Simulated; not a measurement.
**GaN: the effect of functional**

GaN:

```xyz
2
Lattice="0.0000 2.1494 2.1494 2.1494 0.0000 2.1494 2.1494 2.1494 0.0000" Properties=species:S:1:pos:R:3 pbc="T T T"
Ga    0.0000    0.0000    0.0000
N     2.1494    2.1494    2.1494
```

Measurements of this composition are mostly on another form, of space group No. 186.

The cell isn't the ideal one: volume scaled by 1.02.

Alike in all runs:

- Program: an electronic-structure code
- Task: single point
- Potentials or basis: all-electron LAPW, scalar-relativistic
- Cutoff: 342 eV (chosen from the basis error)
- Basis error allowed: 0.001 eV/atom
- k mesh: 11 × 11 × 11
- Occupations: fermi-dirac, width 0.05 eV
- Spin: no spin polarisation

```csv
functional,gap on the mesh (eV),pressure (GPa)
LDA,?,?
PBEsol,0.36,-11.3
r2SCAN,0.94,-12.2
```

Task: What does the run with functional LDA give?

Result: gap on the mesh 0.22 eV; pressure -16.9 GPa.

Caveats: an odd mesh through Γ misses points on the zone boundary, where band edges often lie.

Runs at the PBE level aren't shown here.

Wall-clock times with 2 atoms in the input: LDA single point, 9.9 s; PBEsol single point, 11 s; r2SCAN single point, 14 s. They ran on one thread of Arm Neoverse V1. This isn't a like-for-like benchmark. The hosts were shared, and the program was a development build.
